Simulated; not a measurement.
# TiOs: the cost of one run

Method: DFT PBE, with the methods named in each step.

## 1. The structure to begin with

Symmetry: Pm-3m, No. 221, cubic system. Conventional cell: a = 3.080 Å, b = 3.080 Å, c = 3.080 Å, α = 90.00°, β = 90.00°, γ = 90.00°. Ti (site symmetry m-3m) has 8 Os at 2.67 Å in its first shell of neighbours. Around Os (site symmetry m-3m) lie 8 Ti at 2.67 Å.

Structure file:

```cif
data_structure
_symmetry_space_group_name_H-M 'P 1'
_symmetry_Int_Tables_number 1
_cell_length_a 3.0800
_cell_length_b 3.0800
_cell_length_c 3.0800
_cell_angle_alpha 90.000
_cell_angle_beta 90.000
_cell_angle_gamma 90.000
_cell_volume 29.22
loop_
_atom_site_label
_atom_site_type_symbol
_atom_site_fract_x
_atom_site_fract_y
_atom_site_fract_z
_atom_site_occupancy
Ti1 Ti 0.50000 0.50000 0.50000 1
Os1 Os 0.00000 0.00000 0.00000 1
```

Atoms are numbered in the order of the input: Ti1, Os2.

## 2. Cell and atoms relaxed, PAW

Contents of input.yaml:

```yaml
crystal:
  lattice:
    - [3.08, 0.0, 0.0]
    - [0.0, 3.08, 0.0]
    - [0.0, 0.0, 3.08]
  atoms:
    - { symbol: Ti, position: [0.5, 0.5, 0.5] }
    - { symbol: Os, position: [0.0, 0.0, 0.0] }
kpoints:
  mp_grid: { grid: [13, 13, 13] }
scf:
  occupations: { method: fermi_dirac, width: 0.05 }
hamiltonian:
  xc: pbe
  pseudopotentials: { kind: paw }
output:
  forces: true
  stress: true
  write_density: true
  write_potential: true
  elf: true
  volumetric_format: npy
relax:
  f_tol: 0.005
  max_steps: 50
  cell: {}
```

On the command line:

```
$ dft run input.yaml --threads 1 --pin off --max-ram 2048MiB --backend cpu --events-out ev --progress --plain --runs-dir out
```

Q: Estimate wall time and peak memory on 1 thread of Arm Neoverse V2, shared host.

About 15 s, with a peak of 0.35 GiB.
